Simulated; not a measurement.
Space group I4/mmm (No. 139). a = 4.202 Å, b = 4.202 Å, c = 11.384 Å, α = 90.00°, β = 90.00°, γ = 90.00°
| atom | site | symmetry | x | y | z |
| --- | --- | --- | --- | --- | --- |
| Sr | 2a | 4/mmm | 0.0000 | 0.0000 | 0.0000 |
| As | 4e | 4mm | 0.5000 | 0.5000 | 0.1419 |
| Ru | 4d | -4m2 | 0.5000 | 0.0000 | 0.2500 |

Equation of state of this SrAs₂Ru₂ structure (not necessarily the ground state), with shape and atoms relaxed at each volume where symmetry leaves them free. It has no gap at any of these volumes. Level of theory: DFT PBE, scalar-relativistic, plane waves, PAW.

Plane waves to 420 eV, a k mesh through Γ of 12×12×12 on the computed 5-atom cell and Gaussian smearing (0.10 eV); no spin polarisation.

| V (Å³/atom) | E − E(largest V) (meV/atom) | P (GPa) |
| --- | --- | --- |
| 17.687 | 33.34 | 11.41 |
| 18.290 | -1.47 | 7.25 |
| 18.893 | -22.60 | 4.22 |
| 19.496 | -33.96 | 1.99 |
| 20.099 | -37.77 | 0.00 |
| 20.702 | -34.03 | -1.98 |
| 21.305 | -23.34 | -3.67 |
| 22.109 | 0.00 | -5.59 |

**Question.** Fit a third-order Birch–Murnaghan equation to E(V).

**Answer.** V0 = 20.05 Å³/atom, B0 = 67 GPa, B0' = 3.9.

Cost: 8 runs of about 26 core-minutes in all, on Arm Neoverse V1 (shared hosts).